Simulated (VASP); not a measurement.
Write the native input for VASP 6.6.1 that does the following.

| Item | Value |
| --- | --- |
| Task | band structure |
| Functional | TB-mBJ |
| Potentials or basis | VASP PAW PBE potentials, release 64 (Pb_d, Zr_sv, O) |
| Cutoff | 520 eV |
| k mesh | 6 × 6 × 6 |
| Occupations | gaussian, width 0.02 eV |
| Spin | no spin polarisation |
| Ladder | gaps |
| Further INCAR settings | ALGO = Normal; EDIFF = 1e-07; NBANDS = 30 |

Crystal: ZrPbO3.

```
Pb Zr O
1.0
     4.20893    0.00000    0.00000
     0.00000    4.20893    0.00000
     0.00000    0.00000    4.20893
Pb Zr O
1 1 3
Direct
  0.50000 0.50000 0.50000
  0.00000 0.00000 0.00000
  0.00000 0.50000 0.00000
  0.00000 0.00000 0.50000
  0.50000 0.00000 0.00000
```

The cell is a database's computed one.

These files were run (other wordings do the same):

POSCAR

```
ZrPbO3
1.0
    4.2089330000      0.0000000000      0.0000000000
    0.0000000000      4.2089330000      0.0000000000
    0.0000000000      0.0000000000      4.2089330000
Pb Zr O
1 1 3
Direct
    0.5000000000      0.5000000000      0.5000000000
    0.0000000000      0.0000000000      0.0000000000
    0.0000000000      0.5000000000      0.0000000000
    0.0000000000      0.0000000000      0.5000000000
    0.5000000000      0.0000000000      0.0000000000
```

INCAR.step1

```
PREC = Accurate ; ENCUT = 520
EDIFF = 1E-5 ; ISMEAR = 0
SIGMA = 0.02 ; LREAL = False
LASPH = True ; NELM = 100
ALGO = Normal ; ISIF = 2
LWAVE = True ; LCHARG = False
LMAXMIX = 4 ; NBANDS = 30
GGA = PE ; KPAR = 2
```

INCAR.step2

```
PREC = Accurate ; ENCUT = 520
EDIFF = 1E-7 ; ISMEAR = 0
SIGMA = 0.02 ; LREAL = False
LASPH = True ; NELM = 100
ALGO = Normal ; ISIF = 2
LWAVE = False ; LCHARG = False
LMAXMIX = 4 ; METAGGA = MBJ
NBANDS = 30 ; ISTART = 1
KPAR = 2
```

KPOINTS

```
regular mesh
0
Gamma
  6 6 6
```

KPOINTS_OPT

```
path GXMGRX,MR
20
line-mode
reciprocal
 0.0000000000  0.0000000000  0.0000000000  G
 0.0000000000  0.5000000000  0.0000000000  X

 0.0000000000  0.5000000000  0.0000000000  X
 0.5000000000  0.5000000000  0.0000000000  M

 0.5000000000  0.5000000000  0.0000000000  M
 0.0000000000  0.0000000000  0.0000000000  G

 0.0000000000  0.0000000000  0.0000000000  G
 0.5000000000  0.5000000000  0.5000000000  R

 0.5000000000  0.5000000000  0.5000000000  R
 0.0000000000  0.5000000000  0.0000000000  X

 0.5000000000  0.5000000000  0.0000000000  M
 0.5000000000  0.5000000000  0.5000000000  R
```

Potentials or basis: VASP PAW PBE potentials, release 64 (Pb_d, Zr_sv, O).

The run is started by

```bash
$ cat potpaw_PBE.64/Pb_d/POTCAR potpaw_PBE.64/Zr_sv/POTCAR potpaw_PBE.64/O/POTCAR > POTCAR
$ cp INCAR.step1 INCAR
$ mpirun -np 2 vasp_std > vasp.out
$ cp INCAR.step2 INCAR
$ mpirun -np 2 vasp_std > vasp.out
```

It gave:

```yaml
Band_gap_on_the_k_mesh: 3.52 eV, direct
Band_gap_along_the_path: 3.52 eV, direct
```

Caveat: spin-orbit coupling is left out, which as a rule narrows the gap of such compounds by several tenths of an eV.

Run time: 5.8 min on 2 MPI ranks on AMD EPYC 7R43 64-Core Processor (Zen 3) (shared host), peak memory 0.22 GiB a rank.
